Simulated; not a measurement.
Computed with an electronic-structure code, DFT PBE, scalar-relativistic, plane waves, PAW. Settings: cutoff 420 eV, Γ-centred meshes spaced at most about 0.3 Å⁻¹, and about 0.25 Å⁻¹ or finer for metals (2π included), Gaussian smearing. No spin polarisation.

Temperature and zero-point effects are left out.

Task: Which of these relaxed structures of SnO is the lowest in energy?
A.

```
Sn O
1.0
     5.93620    0.00000    0.00000
     0.00000    3.30298    0.00000
     0.00000    0.00000    3.81503
Sn O
2 2
Direct
  0.75000 0.00000 0.61379
  0.25000 0.00000 0.38621
  0.75000 0.50000 0.93589
  0.25000 0.50000 0.06411
```

B.

```
Sn O
1.0
     3.86776    0.00000    0.00000
     0.00000    3.86776    0.00000
     0.00000    0.00000    5.06998
Sn O
2 2
Direct
  0.00000 0.50000 0.22871
  0.50000 0.00000 0.77129
  0.00000 0.00000 0.00000
  0.50000 0.50000 0.00000
```

C.

```
Sn O
1.0
     3.42188    0.00000    0.00000
    -1.71094    2.96344    0.00000
     0.00000    0.00000    4.02421
Sn O
1 1
Cartesian
  0.0000 0.0000 0.0000
  0.0000 0.0000 2.0121
```

D.

```
Sn O
1.0
     3.89956    0.00000    0.00000
    -1.94978    3.37712    0.00000
     0.00000    0.00000    8.73186
Sn O
2 2
Cartesian
  0.0000 2.2514 6.5489
  1.9498 1.1257 2.1830
  0.0000 0.0000 2.1830
  0.0000 0.0000 6.5489
```

Result: B. The next of these, A, lies 0.41 eV/atom higher. Forms: B litharge type, P4/nmm; A Pmma; D P6_3/mmc; C P6/mmm. Counting O atoms around Sn (those within 1.25 times the shortest such distance or 1.15 times the sum of covalent radii, 1.27 where that leaves under three): B has Sn 4; A has Sn 2; D has Sn 3; C has Sn 2. Origin: A, C and D, invented; B, reached from a cell as deposited in COD, among other starts. Shaken at random and relaxed again, B came back.

Weakly bound directions are ill-defined at this level, which has no dispersion term (P4/nmm, Pmma, P6_3/mmc), and this can change margins and order among such cells. Cells without such a test can be saddle points. Some candidate types were left out of the draw beforehand, so a known form may be missing.
